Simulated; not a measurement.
# BaCeO3 — ¹³⁵Ba NMR of the central transition

Cell: a COD entry whose atoms were relaxed with PBE, the cell held.

Space group R-3c:H (No. 167); a = 6.2618, c = 15.3000 Å, γ = 120.00°.

| site | Wyckoff | site symmetry | x | y | z |
| --- | --- | --- | --- | --- | --- |
| Ba | 6a | 32 | 0.0000 | 0.0000 | 0.2500 |
| Ce | 6b | -3. | 0.0000 | 0.0000 | 0.0000 |
| O | 18e | .2 | 0.2391 | 0.3333 | 0.5833 |

One atom of each set is listed; the run and its k-mesh use a cell of 10 atoms with edges of 6.25, 6.25, 6.25 Å.

Computed with an electronic-structure code: DFT, PBE, plane waves and PAW, scalar-relativistic, 420 eV cutoff, Γ-centred 4×4×4 k-points, Fermi–Dirac smearing 0.02 eV.

¹³⁵Ba has I = 3/2 and Q = 153.0 mb (Pyykkö 2018); at 18.8 T its Larmor frequency is ν₀ = 80.1 MHz (from the bare nuclear moment; shielding lowers the observed one by a per cent or two). Only the quadrupole interaction is simulated: positions count from each site's isotropic chemical shift, and shift anisotropy, dipolar and J coupling are left out.

**Question.** Simulate the second-order pattern (static powder, Gaussian broadening 40 kHz) of site Ba (3 O at 2.68 Å; also 6 O at 3.16 Å).

**Answer.** The calculation gives C_Q = 34.0 MHz and η = 0.00, so ν_Q = 17.0 MHz and the centre of gravity lies at -4500 ppm (-360 kHz).

```
offset (kHz)  height
     -1305.6       0
     -1214.9      94
     -1124.2     100
     -1033.5      65
      -942.8      52
      -852.1      46
      -761.4      42
      -670.8      39
      -580.1      37
      -489.4      36
      -398.7      34
      -308.0      35
      -217.3      34
      -126.7      33
       -36.0      33
        54.7      26
       145.4      28
       236.1      30
       326.8      33
       417.5      37
       508.1      46
       598.8      71
       689.5      66
       780.2       0
```

An axis of threefold or higher order runs through Ba, so V_zz lies along it and η is zero.

With ν_Q/ν₀ up to 0.21, terms beyond second order are no longer negligible.

Without spin–orbit coupling (the program notes it for Ba) the gradients can shift by some per cent, and by up to a factor of two, as the program warns.

The relaxation (4 steps) took 41 s of wall time (41 s of CPU time) and 0.67 GiB at its peak, on 1 thread of Intel Xeon Platinum 8488C (Sapphire Rapids) (x86_64; 2 cores open to the job, memory cap 3.0 GiB, no GPU), a shared host with a load of 0.5 a core.
